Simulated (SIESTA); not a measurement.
Mg2Ge:

```
CELL_PARAMETERS angstrom
0.00000 3.18900 3.18900
3.18900 0.00000 3.18900
3.18900 3.18900 0.00000
ATOMIC_POSITIONS crystal
Ge 0.00000 0.00000 0.00000
Mg 0.75000 0.75000 0.75000
Mg 0.25000 0.25000 0.25000
```

Base run:

```yaml
Program: SIESTA 5.4.2
Functional: PBE
Potentials_or_basis: PseudoDojo 0.4 standard (PBE files)
Basis: DZP (energy shift 0.003 Ry; two zetas on semicore shells)
Grid_cutoff: 800 Ry
Energy_shift: 0.003 Ry
k_mesh: 7 × 7 × 7
Occupations: fermi-dirac, width 0.05 eV
Spin: no spin polarisation
```

Its results: band gap on the k mesh 0.20 eV, indirect (least direct gap 0.92 eV); pressure 1.9 GPa.

**Question.** The run is repeated on the same cell with these changes: basis from DZP (energy shift 0.003 Ry; two zetas on semicore shells) to TZP (energy shift 0.003 Ry; two zetas on semicore shells). What comes out?

**Answer.** Band gap on the k mesh 0.28 eV, indirect (least direct gap 0.95 eV); pressure 2.0 GPa.

Caveats: the mesh misses the band edges, which the band path finds closer together; the basis of atomic orbitals isn't converged, which shifts pressures, moduli and gaps.

Time and hardware: of two timed runs behind this (PBE band structure; inputs of 3 atoms), the shorter took 37 s of wall time and the longer 45 s, on one thread of Arm Neoverse V2. Launch command of the longer: `siesta < Mg2Ge.fdf > Mg2Ge.out 2>&1`. The hosts were shared, so the times are rough.
